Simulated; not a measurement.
## Re: pressure against volume scale

Results calculated with an electronic-structure code, not measured. Periodic Kohn-Sham DFT of a crystal at fixed atoms, scaled to volume_scale times the given cell; pressure positive in compression, energy less spherical unpolarised free atoms, largest_vzz the field gradient of largest size among the nuclei.

The cell before it is scaled or strained (space group Fm-3m, No. 225):
```
CELL_PARAMETERS angstrom
0.00000 1.97500 1.97500
1.97500 0.00000 1.97500
1.97500 1.97500 0.00000
ATOMIC_POSITIONS crystal
Re 0.00000 0.00000 0.00000
```

Settings of every row: method frozen-core PAW; functional PBE; relativity scalar; k mesh 14x14x14; filling fermi-dirac; smearing width 0.05 eV; wave cutoff 420 eV; paw set soft_2.

Atom start moment: 0 on all atoms.

Limits: cell far from its zero-pressure volume; no spin-orbit coupling on heavy atoms.

```
row  volume scale  V (Å³/atom)  pressure (GPa)
  1        0.9405       14.491          13.431
  2          0.97       14.945           1.328
  3             1       15.407           -9.12
  4          1.03        15.87          -17.95
  5          1.06       16.332               ?
```

Question: what pressure should row 5 give?

Worked fit of pressure. Take u = (V_r/V)^(2/3) − 1 with V_r = 15.176 Å³ an atom, which is twice the finite (Eulerian) strain; such expansions in the strain, on which the Birch-Murnaghan equation of state is built, carry the rest volume and the bulk modulus. The shown rows have u = 0.03127, 0.01028, -0.01002, -0.02937. Least squares give pressure = −4.1161 + 514.634 × u + 1486.41 × u² GPa; a straight line predicts inner rows, each left out in turn, worse (root mean square 0.87 against 0.0077 GPa). The rows lie off it by 0.001, -0.003, 0.003, -0.001. The pressure vanishes at u = 0.0078, or V = 15 Å³ an atom, and there the bulk modulus at fixed shape and fractions is B = −V dP/dV = (2/3)(1 + u) dP/du = 361 GPa. The withheld row has u = -0.04776, so the fit gives −4.1161 + 514.634 × (-0.04776) + 1486.41 × (-0.04776)² = -25.304 GPa.

The calculation gave -25.39 GPa. The fit lies 0.086 GPa (0.22 % of the column's range) above it; its largest miss of a shown row is 0.003 GPa. This row lies beyond the range of the fit.

Timing: 5 timed runs behind this took 3.5 to 12 s of wall time each (median 3.8 s), on one thread of AMD EPYC 7R43 (Zen 3). Launch command: `dft run input.yaml --threads 1 --pin off --max-ram 2048MiB --backend cpu --events-out ev --progress --plain --runs-dir out`. The hosts were shared, and the program was a development build.
